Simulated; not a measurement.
# K2PtCl4 (P4/mmm): one cell, many starting occupations, part 2 of 3

How far apart do the states of K2PtCl4 (P4/mmm) lie when only the starting occupations change? Cell and atoms stay fixed.

DFT LDA without U, plane waves, PAW, no spin–orbit coupling unless a run says so.

## 3. Natural orbitals of the symmetric run, filled by rank

The input, input.yaml:

```yaml
crystal:
  lattice:
    - [7.02400022, 0.0, 0.0]
    - [0.0, 7.02400022, 0.0]
    - [0.0, 0.0, 4.14700013]
  atoms:
    - { symbol: K, position: [0.0, 0.5, 0.5] }
    - { symbol: K, position: [0.5, 0.0, 0.5] }
    - { symbol: Pt, position: [0.0, 0.0, 0.0], spin: 2.0 }
    - { symbol: Cl, position: [0.2323, 0.2323, 0.0] }
    - { symbol: Cl, position: [0.7677, 0.2323, 0.0] }
    - { symbol: Cl, position: [0.7677, 0.7677, 0.0] }
    - { symbol: Cl, position: [0.2323, 0.7677, 0.0] }
basis:
  ecutwfc: 420
  ecutrho_ratio: 4
kpoints:
  mp_grid: { grid: [3, 3, 5] }
hamiltonian:
  xc: lda
  hubbard:
    sites:
      - { site: 2, l: d, u_eff: 0.0, starting_ns: [{ spin: up, occupation_matrix: s2up }, { spin: down, occupation_matrix: s2down }] }
    occupation_matrices:
      s2up:
        matrix:
          - [0.97, 0.0, 0.0, 0.0, 0.0]
          - [0.0, 0.97, 0.0, 0.0, 0.0]
          - [0.0, 0.0, 0.97, 0.0, 0.0]
          - [0.0, 0.0, 0.0, 0.97, 0.0]
          - [0.0, 0.0, 0.0, 0.0, 0.97]
      s2down:
        matrix:
          - [0.02, 0.0, 0.0, 0.0, 0.0]
          - [0.0, 0.97, 0.0, 0.0, 0.0]
          - [0.0, 0.0, 0.97, 0.0, 0.0]
          - [0.0, 0.0, 0.0, 0.97, 0.0]
          - [0.0, 0.0, 0.0, 0.0, 0.02]
    ns_hold: { iters: 10 }
scf:
  occupations: { method: gaussian, width: 0.05 }
  lower_state_search: "off"
  max_iter: 150
output:
  forces: true
  stress: true
  eigenvalues: true
  populations: true
  hubbard: { sites: [{ site: 2, l: d }] }
  write_density: true
  write_potential: true
  elf: true
  volumetric_format: npy
magnetization:
  spin_polarized: true
```

The typed matrices put 0.97 on the chosen orbitals and 0.02 on the others, and are held for 10 cycles.

On the command line:

```console
$ dft run input.yaml --threads 4 --pin off --max-ram 6144MiB --backend cpu --events-out ev --progress --plain --runs-dir out
```

The log of the run:

```text
Warning: RAYON_NUM_THREADS=4 ignored (pool sized by the plan → 4); use --threads N
K: projections on atomic orbitals take those of the free atom [Ne] 3s2 3p6 4s1, of charge +0.00 (hamiltonian.pseudopotentials.projection_atoms); the dataset's partial waves leave at most 2.3e-7 of an orbital's norm unspanned inside its sphere
Pt: projections on atomic orbitals take those of the free atom [Kr 4d10 4f14] 5s2 5p6 5d9 6s1, of charge +0.00 (hamiltonian.pseudopotentials.projection_atoms); the dataset's partial waves leave at most 9.1e-5 of an orbital's norm unspanned inside its sphere
Cl: projections on atomic orbitals take those of the free atom [Ne] 3s2 3p5, of charge +0.00 (hamiltonian.pseudopotentials.projection_atoms); the dataset's partial waves leave at most 2.1e-7 of an orbital's norm unspanned inside its sphere
Engine: dft, aarch64-unknown-linux-gnu
Pseudopotentials: kind: paw
Pseudopotential: K, paw, valence charge 9, recommended cutoff 420 eV (normal), K.paw
Pseudopotential: Pt, paw, valence charge 18, recommended cutoff 420 eV (normal), Pt.paw
Pseudopotential: Cl, paw, valence charge 7, recommended cutoff 420 eV (normal), Cl.paw
Functional definition: SPW92
  exchange = slater_x
  correlation = pw_c
Crystal: 7 atoms, lattice volume = 204.599 Å³
Basis set: ecut = 420 eV, 4009 PW (Γ)
Bands: 40, of which v1, the nominal top of the filled ones, is band 32 counted from 1 (31 counted from 0)
Symmetry: 16 space group operations
Space group: P4/mmm (ITA 123), of the structure as read, at distance tolerance 5.9e-5 Å
Magnetic group: BNS 123.339 (UNI 999), of the structure as read, at distance tolerance 5.9e-5 Å
k-points: 9 of 45
Non-local potential: K, projectors of the file, l = 0: 3, l = 1: 2, l = 2: 2
Non-local potential: Pt, projectors of the file, l = 0: 3, l = 1: 2, l = 2: 2, l = 3: 1
Non-local potential: Cl, projectors of the file, l = 0: 2, l = 1: 2, l = 2: 2
PAW form: soft (Blöchl's): semilocal exchange-correlation on the pseudo side does not see the compensation charge
PAW frozen core: K, regenerated for the run's functional, and the local potential with it (the file was generated under x = pbe(κ = 0.804, μ = 0.2195149727645171), c = pbe(β = 0.06672455060314922))
PAW frozen core: Pt, regenerated for the run's functional, and the local potential with it (the file was generated under x = pbe(κ = 0.804, μ = 0.2195149727645171), c = pbe(β = 0.06672455060314922))
PAW frozen core: Cl, regenerated for the run's functional, and the local potential with it (the file was generated under x = pbe(κ = 0.804, μ = 0.2195149727645171), c = pbe(β = 0.06672455060314922))
PAW one-centre angular grid: K, 110 points (default); XC on 64 Gauss nodes
PAW one-centre angular grid: Pt, 590 points (default); XC on 64 Gauss nodes
PAW one-centre angular grid: Cl, 110 points (default); XC on 64 Gauss nodes
Initial density: superposition of atomic densities (chi_scale 0.1, normalization cell, long waves kept (reshape's long-wave potential 0.01 eV rms))
Starting moments: Σ|m| = 2 μB on 1 of 7 sites
Initial wavefunctions: pseudopotential atomic-orbital guess
Functional: x = slater, c = lda
SCF iter   1: F=—  HF=-19419.700120 eV  |F-HF|=—  |Δ(HF+E_count)|=         —  Δρ=3.90e-2 (↑2.48e-2 ↓3.90e-2)  dr2=9.01e0  dr2_m=7.41e-1  M=2.000 μB ∫|m|=2.045 μB  β_m=0.30  ethr=3.10e-3  ⟨swp⟩=11.9  Hψ=3740  notcnv=0
preconditioner: auto → Resta (q_TF=auto, 2.248 Å⁻¹)  ε∞=3.0  [insulator: Δε(μ)=0.766 eV  Ē_g=13.289 eV  σ=0.050 eV  W_gap=1.00  n_scr=38 (ndim 8)  ℏωp=18.7 eV  f_vac=0.093  D(μ)=0.00/eV (n_scr^D=0)  ε∞_Penn≈3.0]
spin=Collinear: Resta preconditioning applied to the charge; magnetization (m = ρ↑ − ρ↓) channel mixes plain (no charge-response kernel on spin).
SCF iter   2: F=—  HF=-19417.588369 eV  |F-HF|=—  |Δ(HF+E_count)|=    2.11e0  Δρ=2.74e-2 (↑1.47e-2 ↓2.74e-2)  dr2=3.86e0  dr2_m=3.77e-1  M=2.000 μB ∫|m|=2.042 μB  β_m=0.30  ethr=3.10e-3  ⟨swp⟩=3.4  Hψ=1582  notcnv=0  defer=41
SCF iter   3: F=—  HF=-19415.924926 eV  |F-HF|=—  |Δ(HF+E_count)|=    1.66e0  Δρ=1.49e-2 (↑8.63e-3 ↓1.49e-2)  dr2=3.70e-1  dr2_m=2.12e-1  M=2.000 μB ∫|m|=2.033 μB  β_m=0.30  ethr=3.10e-3  ⟨swp⟩=5.6  Hψ=1937  notcnv=0  defer=45
SCF iter   4: F=—  HF=-19415.794868 eV  |F-HF|=—  |Δ(HF+E_count)|=   1.30e-1  Δρ=9.08e-3 (↑9.08e-3 ↓7.32e-3)  dr2=3.71e-2  dr2_m=1.18e-1  M=2.000 μB ∫|m|=2.035 μB  β_m=0.30  ethr=5.78e-4  ⟨swp⟩=5.0  Hψ=1654  notcnv=0  defer=41
SCF iter   5: F=—  HF=-19415.811217 eV  |F-HF|=—  |Δ(HF+E_count)|=   1.63e-2  Δρ=6.66e-3 (↑6.66e-3 ↓4.90e-3)  dr2=1.26e-2  dr2_m=6.05e-2  M=2.000 μB ∫|m|=2.037 μB  β_m=0.30  ethr=5.80e-5  ⟨swp⟩=2.8  Hψ=1265  notcnv=0  defer=42
Mixer restart at iter 5: flushing history
spin-set hold released at iteration 5 (site moments contracting): the magnetisation degrees of freedom join the quasi-Newton model from the next iteration; the mixer history was flushed
SCF iter   6: F=—  HF=-19415.822712 eV  |F-HF|=—  |Δ(HF+E_count)|=   1.15e-2  Δρ=4.70e-3 (↑4.70e-3 ↓3.54e-3)  dr2=7.08e-3  dr2_m=3.08e-2  M=2.000 μB ∫|m|=2.038 μB  β_m=0.65  ethr=1.97e-5  ⟨swp⟩=1.5  Hψ=874  notcnv=0  defer=42
SCF iter   7: F=—  HF=-19415.835725 eV  |F-HF|=—  |Δ(HF+E_count)|=   1.30e-2  Δρ=1.48e-4 (↑1.48e-4 ↓1.41e-4)  dr2=5.03e-4  dr2_m=5.28e-6  M=2.000 μB ∫|m|=2.042 μB  β_m=0.75  ethr=1.11e-5  ⟨swp⟩=2.3  Hψ=1271  notcnv=0  defer=42
SCF iter   8: F=—  HF=-19415.835881 eV  |F-HF|=—  |Δ(HF+E_count)|=   1.55e-4  Δρ=7.42e-5 (↑7.42e-5 ↓6.53e-5)  dr2=1.26e-4  dr2_m=1.61e-6  M=2.000 μB ∫|m|=2.043 μB  β_m=0.88  ethr=7.86e-7  ⟨swp⟩=2.3  Hψ=846  notcnv=0  defer=42
SCF iter   9: F=—  HF=-19415.835955 eV  |F-HF|=—  |Δ(HF+E_count)|=   7.48e-5  Δρ=1.79e-5 (↑1.79e-5 ↓1.76e-5)  dr2=4.67e-6  dr2_m=3.63e-8  M=2.000 μB ∫|m|=2.043 μB  β_m=0.84  ethr=1.96e-7  ⟨swp⟩=2.0  Hψ=889  notcnv=0  defer=42
[... 5 lines left out ...]
SCF iter  14: F=—  HF=-19424.022189 eV  |F-HF|=—  |Δ(HF+E_count)|=   1.31e-1  Δρ=2.28e-2 (↑2.28e-2 ↓1.55e-2)  dr2=4.95e0  dr2_m=3.98e-2  M=0.000 μB ∫|m|=0.076 μB  β_m=0.07  ethr=5.44e-11  ⟨swp⟩=6.0  Hψ=2954  notcnv=0  defer=48
SCF iter  15: F=—  HF=-19423.835209 eV  |F-HF|=—  |Δ(HF+E_count)|=   1.87e-1  Δρ=2.10e-2 (↑2.10e-2 ↓1.38e-2)  dr2=4.02e0  dr2_m=3.99e-2  M=0.000 μB ∫|m|=0.074 μB  β_m=0.14  ethr=5.44e-11  ⟨swp⟩=6.1  Hψ=3248  notcnv=0  defer=48
SCF iter  16: F=—  HF=-19423.446835 eV  |F-HF|=—  |Δ(HF+E_count)|=   3.88e-1  Δρ=1.64e-2 (↑1.64e-2 ↓9.48e-3)  dr2=2.07e0  dr2_m=4.07e-2  M=0.000 μB ∫|m|=0.073 μB  β_m=0.31  ethr=5.44e-11  ⟨swp⟩=6.7  Hψ=3519  notcnv=0  defer=48
SCF iter  17: F=—  HF=-19423.109033 eV  |F-HF|=—  |Δ(HF+E_count)|=   3.38e-1  Δρ=9.72e-3 (↑9.72e-3 ↓4.38e-3)  dr2=4.14e-1  dr2_m=3.71e-2  M=0.000 μB ∫|m|=0.071 μB  β_m=0.86  ethr=5.44e-11  ⟨swp⟩=6.9  Hψ=3824  notcnv=0  defer=47
SCF iter  18: F=—  HF=-19423.032739 eV  |F-HF|=—  |Δ(HF+E_count)|=   7.63e-2  Δρ=1.11e-3 (↑1.11e-3 ↓1.01e-3)  dr2=1.05e-2  dr2_m=1.96e-4  M=0.000 μB ∫|m|=0.010 μB  β_m=0.90  ethr=5.44e-11  ⟨swp⟩=6.6  Hψ=3471  notcnv=0  defer=47
SCF iter  19: F=—  HF=-19423.031040 eV  |F-HF|=—  |Δ(HF+E_count)|=   1.70e-3  Δρ=2.35e-4 (↑2.35e-4 ↓2.29e-4)  dr2=5.76e-4  dr2_m=5.58e-6  M=0.000 μB ∫|m|=0.002 μB  β_m=0.95  ethr=5.44e-11  ⟨swp⟩=5.6  Hψ=2824  notcnv=0  defer=47
SCF iter  20: F=—  HF=-19423.031069 eV  |F-HF|=—  |Δ(HF+E_count)|=   2.95e-5  Δρ=5.11e-5 (↑5.11e-5 ↓4.78e-5)  dr2=2.90e-5  dr2_m=3.75e-7  M=0.000 μB ∫|m|=0.000 μB  β_m=0.97  ethr=5.44e-11  ⟨swp⟩=4.1  Hψ=2275  notcnv=0  defer=47
SCF iter  21: F=—  HF=-19423.031076 eV  |F-HF|=—  |Δ(HF+E_count)|=   6.52e-6  Δρ=1.20e-5 (↑1.20e-5 ↓1.08e-5)  dr2=1.23e-6  dr2_m=6.27e-8  M=0.000 μB ∫|m|=0.000 μB  β_m=0.99  ethr=5.44e-11  ⟨swp⟩=4.2  Hψ=1977  notcnv=0  defer=47
SCF iter  22: F=—  HF=-19423.031077 eV  |F-HF|=—  |Δ(HF+E_count)|=   1.19e-6  Δρ=2.41e-6 (↑2.19e-6 ↓2.41e-6)  dr2=1.01e-7  dr2_m=3.64e-10  M=0.000 μB ∫|m|=0.000 μB  β_m=0.99  ethr=5.44e-11  ⟨swp⟩=3.1  Hψ=1435  notcnv=0  defer=47
SCF iter  23: F=-19423.031077 eV  HF=-19423.031077 eV  |F-HF|=5.17e-9  |Δ(HF+E_count)|=   8.56e-8  Δρ=1.22e-6 (↑1.14e-6 ↓1.22e-6)  dr2=1.61e-8  dr2_m=3.23e-11  M=0.000 μB ∫|m|=0.000 μB  ethr=5.44e-11  ⟨swp⟩=18.4  Hψ=5432  notcnv=0
WARN: the starting moments were not kept: the SCF closed with an absolute magnetisation of 3.1e-6 μB, where they sum to 2 μB in size (1 site). That is at most 0.1 of that sum. Measured as dr2_m measures the in/out step, that magnetisation stands 1.4e-12 eV from none, at or under the dr2_threshold of 1.0e-7 eV: it is no larger than a step whose dr2_m would equal this threshold. The system may hold no moment; this SCF shows only that its start led to no more than that. To try another start: raise the starting moments (crystal.atoms[].spin, magnetization.per_species, magnetization.initial_magnetization, or on a non-collinear deck that types none of these the spinor_matrix: blocks that start its atoms; where the total moment is fixed, keep their sum and leave initial_magnetization as it is; typed ones take the place of any that the run laid by itself, positive ones on a crystal's lanthanoids without a Hubbard term where scf.initial_density.shell_occupations: [] is typed) or, if the notice of its spin-set hold's release reads "site moments contracting" or "site moments show no strong build", lengthen the hold (scf.mixing.spin_hold: { on: { confirm: 4 } }). Each may lead to a state that holds a moment. A second SCF, from the converged charge density, with the starting moments and any scf.initial_density.shell_occupations laid on it anew, would have followed, and was not run: the deck does not ask for one (magnetization.retry_lost_moments is false, the default). To let it run, set magnetization.retry_lost_moments: true and run the deck again, where that key's refused combinations let it; where memory then withholds it, that run's warning says so.
SCF 1 converged in 23 iterations: F = -19423.031077 eV  dr2 = 1.61e-8
SCF converged after 23 iterations
Magnetization: 0.0000 μB (32.0000 up, 32.0000 down)
Absolute magnetization: 0.0000 μB (∫|ρ↑−ρ↓|, with the PAW one-centre terms)
Spin contamination: 0.0000 ħ² per cell (⟨S²⟩ above its minimum at these occupations)
Per-site moments (μB) at R_I (Å): [(6.2494339910866976e-9, 1.3364865185409016), (6.249433651850147e-9, 1.3364865185409016), (1.2108178757580715e-6, 0.9518591236698348), (-1.7877630146651837e-7, 0.9518591236698353), (-1.7877630147778166e-7, 0.951859123669835), (-1.7877630150956543e-7, 0.9518591236698348), (-1.787763014957627e-7, 0.951859123669835)]
Free energy (F): -19423.031077 eV
Harris-Foulkes:  -19423.031077 eV  (|F-HF|=5.17e-9)
Internal energy: -19423.031077 eV  (E = F + TS)
E sigma→0 (E₀):  -19423.031077 eV
Fermi energy:    3.995473 eV
--- Per-component energies (eV) ---
  E_band       = -762.896198
  E_kinetic    = 1788.912635
  E_local      = -6320.901971  (includes V_loc(G=0)·N_el)
  E_nonlocal   = 359.555580
  E_hartree    = 2435.647486
  E_xc         = -947.768951
  E_vxc        = -1112.734489  (∫ρ·V_xc dr)
  E_paw        = -13164.248804  (= ΣΔE_a)
  E_vpaw       = -349.022058  (= ΣTr[D̂ρ^β])
  E_aug_tail   = 0.000547  (compensation charges beyond the density's cutoff)
  E_ewald      = -3575.968435
  E_core_change = 1.740836  (= ΣΔE_core)
  E_smearing   = -0.000000  (= −TS)
  E_closure    = 0.000000  (closes the sum)
  Σ components = -19423.031077   (vs F -19423.031077, Δ=0.00e0)
--- Specified on-site occupations, and those of the state reported ---
  electrons in the specified blocks: 7.8000 specified, 8.8316 found
  site 2 (l=d) ↓: largest change of an orbital's occupation 0.9064; electrons 2.9500 specified, 4.4158 found; spectral distance 1.0361
  site 2 (l=d) ↑: largest change of an orbital's occupation 0.4492; electrons 4.8500 specified, 4.4158 found; spectral distance 0.4526
--- Forces (eV/Å), atoms counted from 1 ---
  atom   1  K      0.00000000     0.00000000     0.00000000
  atom   2  K     -0.00000000     0.00000000     0.00000000
  atom   3  Pt     0.00000000     0.00000000     0.00000000
  atom   4  Cl    -0.24195287    -0.24195287     0.00000000
  atom   5  Cl     0.24195287    -0.24195287     0.00000000
  atom   6  Cl     0.24195287     0.24195287     0.00000000
  atom   7  Cl    -0.24195287     0.24195287     0.00000000
  max |Σ_I F_I| component: 5.55e-17 eV/Å
--- Stress (GPa, compression-positive) ---
       -2.814932       0.000000       0.000000
        0.000000      -2.814932       0.000000
        0.000000       0.000000      -1.646937
  P = ⅓ Tr σ = -2.4256 GPa (-24.256 kbar)
--- Band table (eV; the first three rows and the last of 18) ---
  k-point 0 ↑: bands = ["-94.1742", "-48.6547", "-48.6547", "-47.6487", "-25.3850", "-25.3826", "-11.8842", "-11.3636", "-11.3636", "-11.2425", "-9.1025", "-9.1025", "-9.0437", "-9.0296", "-8.9647", "-8.9647", "-2.4214", "-1.8388", "-1.6522", "-0.4698", "-0.4698", "0.0802", "0.0802", "0.6863", "1.2650", "1.2650", "1.2927", "1.7262", "1.8350", "2.2359", "2.9470", "2.9470", "5.6752", "6.4676", "7.8926", "9.2724", "9.4684", "9.4684", "9.8543", "10.0713"]
  k-point 1 ↑: bands = ["-94.1742", "-48.6547", "-48.6547", "-47.6490", "-25.3819", "-25.3797", "-11.8949", "-11.3167", "-11.3167", "-11.2245", "-9.0937", "-9.0914", "-9.0914", "-9.0375", "-9.0111", "-9.0111", "-2.3768", "-1.8282", "-1.5444", "-0.4762", "-0.4762", "-0.0740", "-0.0740", "0.2370", "1.0324", "1.2415", "1.2415", "1.7601", "2.2099", "2.3013", "2.8692", "2.8692", "5.6872", "6.9230", "8.3812", "8.6015", "9.6120", "9.8886", "9.8886", "10.4984"]
  k-point 2 ↑: bands = ["-94.1742", "-48.6547", "-48.6547", "-47.6496", "-25.3767", "-25.3750", "-11.9134", "-11.2359", "-11.2359", "-11.1949", "-9.1942", "-9.0942", "-9.0942", "-9.0708", "-9.0708", "-9.0242", "-2.3039", "-1.8102", "-1.3729", "-0.4886", "-0.4886", "-0.3046", "-0.3046", "-0.3027", "0.6554", "1.2084", "1.2084", "1.8164", "2.4174", "2.7539", "2.7539", "2.8072", "5.7062", "7.1038", "7.8728", "9.3902", "9.4599", "9.6220", "10.0606", "10.0606"]
  k-point 8 ↓: bands = ["-94.1742", "-48.6547", "-48.6547", "-47.6496", "-25.3761", "-25.3757", "-11.7893", "-11.3201", "-11.2823", "-11.2425", "-9.1152", "-9.1008", "-9.0930", "-9.0732", "-9.0621", "-9.0578", "-2.0818", "-1.9952", "-1.2812", "-0.4596", "-0.4302", "-0.2063", "-0.1743", "0.0270", "0.6304", "0.8118", "0.8471", "1.2813", "2.6976", "2.6995", "2.7355", "2.8390", "5.1203", "7.6702", "8.9945", "9.5678", "9.8102", "10.0701", "10.5255", "10.6081"]
Occupation matrices written to <dir>
--- Löwdin populations: 7 sites ---
  site symbol       q [e]    m [muB]
     0      K      8.2599    -0.0000
     1      K      8.2599    -0.0000
     2     Pt     17.5692     0.0000
     3     Cl      7.4042    -0.0000
     4     Cl      7.4042    -0.0000
     5     Cl      7.4042    -0.0000
     6     Cl      7.4042    -0.0000
  spilling = 0.004597 (of n_electrons = 64.000000)
--- Occupation matrices: 1 shell (run DFT+U table (all-electron-ortho-atomic); ε = 2.00e-2, provisional) ---
  Pt2 d_5D: site group D4h (4/mmm)
  Pt2 d_5D up     Tr n = 4.4158  λ = 0.521 0.926 0.986 0.991 0.991  [xy 1.00 B2g(1.00) | z2 1.00 A1g(1.00) | 3× xz 0.33 Eg(0.67)]
  Pt2 d_5D dn     Tr n = 4.4158  λ = 0.521 0.926 0.986 0.991 0.991  [xy 1.00 B2g(1.00) | z2 1.00 A1g(1.00) | 3× xz 0.33 Eg(0.67)]
  specified occupation → Pt2 d_5D up: matrix, ‖Δ‖_F = 0.4526, Tr Δ = +0.4342, displaced = 0.2757, d_λ = 0.4526; orbital distance = 0.0000
  specified occupation → Pt2 d_5D dn: matrix, ‖Δ‖_F = 1.0361, Tr Δ = -1.4658, displaced = 0.7329, d_λ = 1.0361; orbital distance = 0.0000
  Tr n, λ and their labels are of the run-group-symmetrised matrices; stabiliser: 32 of 32 elements of G0×{1,Θ} (closed), max defect 9.4e-7 at τ = 4.2e-3
```

It took 9.1 s on 4 threads of Arm Neoverse V1, shared host; peak memory 0.61 GiB.

End state: a gap on the mesh of 1.99 eV, pressure -2.4 GPa, no moment over 0.05 μB in any sphere, largest force component 0.24 eV/Å, 16 symmetry operations imposed. The program reports that the typed filling wasn't kept.

The shells' filling, with natural orbitals sorted by occupation:

| shell | channel | electrons | over 0.8 | 0.2 to 0.8 | under 0.2 |
| --- | --- | --- | --- | --- | --- |
| Pt 5d (atom 3) | up | 4.42 | 4 | 1 | 0 |
| Pt 5d (atom 3) | down | 4.42 | 4 | 1 | 0 |

Density in a lattice plane of the grid's cell (edges 7.02 and 7.02 Å, at 0.000 of the third edge), which holds Pt and Cl.

Values in e/Å³, 12 rows by 12 columns:
```
 5.74  1.58  0.54  0.45  0.20  0.05  0.02  0.05  0.20  0.45  0.54  1.58
 0.43  0.54  1.61  1.74  0.95  0.14  0.03  0.14  0.95  1.74  1.61  0.54
 0.12  0.45  1.74  0.25  1.30  0.16  0.04  0.16  1.30  0.25  1.74  0.45
 0.06  0.20  0.95  1.30  0.45  0.07  0.02  0.07  0.45  1.30  0.95  0.20
 0.02  0.05  0.14  0.16  0.07  0.02  0.01  0.02  0.07  0.16  0.14  0.05
 0.01  0.02  0.03  0.04  0.02  0.01  0.00  0.01  0.02  0.04  0.03  0.02
 0.02  0.05  0.14  0.16  0.07  0.02  0.01  0.02  0.07  0.16  0.14  0.05
 0.06  0.20  0.95  1.30  0.45  0.07  0.02  0.07  0.45  1.30  0.95  0.20
 0.12  0.45  1.74  0.25  1.30  0.16  0.04  0.16  1.30  0.25  1.74  0.45
 0.43  0.54  1.61  1.74  0.95  0.14  0.03  0.14  0.95  1.74  1.61  0.54
 5.74  1.58  0.54  0.45  0.20  0.05  0.02  0.05  0.20  0.45  0.54  1.58
11.98  5.74  0.43  0.12  0.06  0.02  0.01  0.02  0.06  0.12  0.43  5.74
```
Columns run along the first of these edges and rows up along the second, over one cell in 12 and 12 even steps from the bottom left corner. Atoms in the plane (fractional): Pt at (0.00, 0.00), Cl at (0.23, 0.23), Cl at (0.77, 0.23), Cl at (0.77, 0.77), Cl at (0.23, 0.77).

ELF in the same plane.

Values, 12 rows by 12 columns:
```
0.69 0.23 0.45 0.68 0.65 0.22 0.02 0.22 0.65 0.68 0.45 0.23
0.24 0.45 0.81 0.75 0.90 0.64 0.03 0.64 0.90 0.75 0.81 0.45
0.08 0.68 0.75 0.34 0.86 0.63 0.03 0.63 0.86 0.34 0.75 0.68
0.05 0.65 0.90 0.86 0.76 0.34 0.01 0.34 0.76 0.86 0.90 0.65
0.02 0.22 0.64 0.63 0.34 0.06 0.00 0.06 0.34 0.63 0.64 0.22
0.01 0.02 0.03 0.03 0.01 0.00 0.00 0.00 0.01 0.03 0.03 0.02
0.02 0.22 0.64 0.63 0.34 0.06 0.00 0.06 0.34 0.63 0.64 0.22
0.05 0.65 0.90 0.86 0.76 0.34 0.01 0.34 0.76 0.86 0.90 0.65
0.08 0.68 0.75 0.34 0.86 0.63 0.03 0.63 0.86 0.34 0.75 0.68
0.24 0.45 0.81 0.75 0.90 0.64 0.03 0.64 0.90 0.75 0.81 0.45
0.69 0.23 0.45 0.68 0.65 0.22 0.02 0.22 0.65 0.68 0.45 0.23
0.66 0.69 0.24 0.08 0.05 0.02 0.01 0.02 0.05 0.08 0.24 0.69
```
Columns run along the first of these edges and rows up along the second, over one cell in 12 and 12 even steps from the bottom left corner. Atoms in the plane (fractional): Pt at (0.00, 0.00), Cl at (0.23, 0.23), Cl at (0.77, 0.23), Cl at (0.77, 0.77), Cl at (0.23, 0.77).

Both are smooth fields of the valence electrons: close to the nuclei they are not physical.

The highest ELF values outside the cores: 0.90 in the shell around Cl, 0.8 Å from Cl.

(Continued in part 3 of 3.)
